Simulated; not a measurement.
**How fast does Cu move in AlP?**

The calculation used an electronic-structure code, DFT PBEsol, scalar-relativistic, plane waves, PAW. Run with 420 eV cutoff, 2×2×2 k-mesh, Gaussian smearing of 0.02 eV, collinear spin.

Host crystal, relaxed:

```cif
data_structure
_symmetry_space_group_name_H-M 'P 1'
_symmetry_Int_Tables_number 1
_cell_length_a 3.8617
_cell_length_b 3.8617
_cell_length_c 6.3396
_cell_angle_alpha 90.000
_cell_angle_beta 90.000
_cell_angle_gamma 120.000
_cell_volume 81.87
loop_
_atom_site_label
_atom_site_type_symbol
_atom_site_fract_x
_atom_site_fract_y
_atom_site_fract_z
_atom_site_occupancy
Al1 Al 0.33333 0.66667 0.00009 1
Al2 Al 0.66667 0.33333 0.50009 1
P1 P 0.33333 0.66667 0.37491 1
P2 P 0.66667 0.33333 0.87491 1
```

In a supercell of 32 host sites, interstitial Cu hops to an equivalent place, moving 3.17 Å. Climbing-image nudged elastic band at fixed cell; the order of the saddle wasn't checked, and the small cell leaves errors of about a tenth of an eV.

With moments and this functional the run may sit in a state above the lowest one. Starting moments were lost in some runs.

| image | path (Å) | E − E(0) (eV) |
| --- | --- | --- |
| 0 | 0.00 | 0.000 |
| 1 | 0.93 | 0.152 |
| 2 | 1.86 | 0.450 |
| 3 | 2.54 | 0.215 |
| 4 | 3.23 | 0.000 |

Task: What are the barriers forward and back, and what attempt frequency does the shape suggest?

Result: Forward 0.45 eV, back 0.45 eV, the ends being level. For a sinusoidal profile E_b sin²(πx/l), with the Cu atom alone moving, ν = (1/l)√(E_b/2m) = 1.8×10¹² s⁻¹, within an order of magnitude of the customary 10¹³ s⁻¹; a true prefactor needs the vibrations at the minimum and at the saddle.

Task: With ν = 10¹³ s⁻¹, give the forward jump rate along this one path, the wait 1/k for that jump, the diffusivity D ≈ l²k and the distance √(Dt) covered in an hour at 300, 600 and 1000 K, taking the host as solid throughout.

Result: k = ν exp(−E_b/k_BT):
```json
{"T (K)": "300", "k (1/s)": "2.8×10⁵", "wait (s)": "3.6×10⁻⁶", "D (cm²/s)": "2.8×10⁻¹⁰", "√(Dt) in 1 h (nm)": "1.0×10⁴"}
{"T (K)": "600", "k (1/s)": "1.7×10⁹", "wait (s)": "6.0×10⁻¹⁰", "D (cm²/s)": "1.7×10⁻⁶", "√(Dt) in 1 h (nm)": "7.7×10⁵"}
{"T (K)": "1000", "k (1/s)": "5.4×10¹⁰", "wait (s)": "1.9×10⁻¹¹", "D (cm²/s)": "5.4×10⁻⁵", "√(Dt) in 1 h (nm)": "4.4×10⁶"}
```

D = l²k holds for six equivalent jumps in three dimensions (z l²k/6) and is a scale otherwise. Long-range transport needs a connected net of such jumps, and traps slow it. D is that of an interstitial already there. An error of 0.1 eV in the barrier changes k by a factor of 48 at 300 K and 3.2 at 1000 K.

Cost: 1 run of about 13 core-minutes, on AMD EPYC 9R45 (Zen 5) (shared hosts).